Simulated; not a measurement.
A run on BaO (P6_3/mmc) from a database structure left the output below. The cell was relaxed beforehand with PBEsol.

The cell:
```xyz
4
Lattice="3.7464 0.0000 0.0000 -1.8732 3.2445 0.0000 0.0000 0.0000 6.5382" Properties=species:S:1:pos:R:3 pbc="T T T"
Ba    0.0000    2.1630    1.6345
Ba    1.8732    1.0815    4.9036
O     0.0000    0.0000    3.2691
O     0.0000    0.0000    0.0000
```

Abridged output:
```
Crystal: 4 atoms, lattice volume = 79.474 Å³
Basis set: ecut = 420 eV, 1581 PW (Γ)
Bands: 20, of which v1, the nominal top of the filled ones, is band 16 counted from 1 (15 counted from 0)
Symmetry: 24 space group operations
k-points: 47 of 144 (irreducible under 2 space group operations, time reversal used)
SCF converged after 8 iterations
Free energy (F): -12852.166871 eV
Fermi energy:    9.234460 eV
--- Phonons (Γ-DFPT): 4 representative perturbations + reference, on 47 of 144 k-points ---
  Γ frequencies (cm⁻¹): 0.00 0.00 0.00 80.96 80.96 135.12 157.86 157.86 170.93 207.62 207.62 427.15
  ε∞ (high-frequency dielectric tensor):
        4.578165     0.000000     0.000000
        0.000000     4.578165     0.000000
        0.000000     0.000000     4.830910
  ε⁰ (static dielectric tensor: ions relaxed, cell fixed):
       16.803300     0.000000     0.000000
        0.000000    16.803300     0.000000
        0.000000     0.000000    46.151885
  ε⁰ − ε∞ (ionic part):
       12.225135     0.000000     0.000000
        0.000000    12.225135     0.000000
        0.000000     0.000000    41.320975
  Born effective charges Z* (e; rows j = field, columns β = displacement):
    site 0:
         2.46944    0.00000    0.00000
         0.00000    2.46944    0.00000
         0.00000    0.00000    2.95458
    site 1:
         2.46944    0.00000    0.00000
         0.00000    2.46944    0.00000
         0.00000    0.00000    2.95458
    site 2:
        -2.46944    0.00000    0.00000
         0.00000   -2.46944    0.00000
         0.00000    0.00000   -2.95458
    site 3:
        -2.46944    0.00000    0.00000
         0.00000   -2.46944    0.00000
         0.00000    0.00000   -2.95458
  ε∞ is read to err by 1.5e-2, Z* by 1.2e-2 e
  optical modes at Γ without the LO–TO term, one row a degenerate level:
      ω (cm⁻¹)  modes    IR ((D/Å)²/amu)
         80.96      2             0.0000
        135.12      1            28.1093
        157.86      2             0.0000
        170.93      1             0.0000
        207.62      2            39.2722
        427.15      1             0.0000
  optical modes at Γ + LO–TO along q̂ = [1.0000, 0.0000, 0.0000]:
      ω (cm⁻¹)  modes    IR ((D/Å)²/amu)
         80.96      2             0.0000
        135.12      1            28.1093
        157.86      2             0.0000
        170.93      1             0.0000
        207.62      1            19.6361
        397.76      1            19.6361
        427.15      1             0.0000
  optical modes at Γ + LO–TO along q̂ = [0.0000, 1.0000, 0.0000]: as above
  optical modes at Γ + LO–TO along q̂ = [0.0000, 0.0000, 1.0000]:
      ω (cm⁻¹)  modes    IR ((D/Å)²/amu)
         80.96      2             0.0000
        157.86      2             0.0000
        170.93      1             0.0000
        207.62      2            39.2722
        417.63      1            28.1093
        427.15      1             0.0000
```

Problem. Which of these blocks stood in the input: relax, gw, phonons, dielectric, magnetization (spin_orbit)?

Solution. phonons. Frequencies at Γ with ε∞ and Born charges come from phonons by dfpt with dielectric on.

Problem. Which k mesh was typed?

Solution. 6×6×4, Γ-centred. The answer isn't unique; the calculation gave this one.

Problem. How were the bands filled?

Solution. Fixed occupations.

Problem. Which functional?

Solution. PBEsol. There is no exchange loop, so no exact exchange. The lines shown narrow the functional down without fixing it; this is the one that was run.

Run as `dft run input.yaml --threads 2 --pin off --max-ram 2211MiB --backend cpu --events-out ev --progress --plain --runs-dir out`. Wall time 41 s on 2 threads of Arm Neoverse V2 (shared host); peak host memory 0.69 GiB.

Calculated for a static, non-magnetic cell.
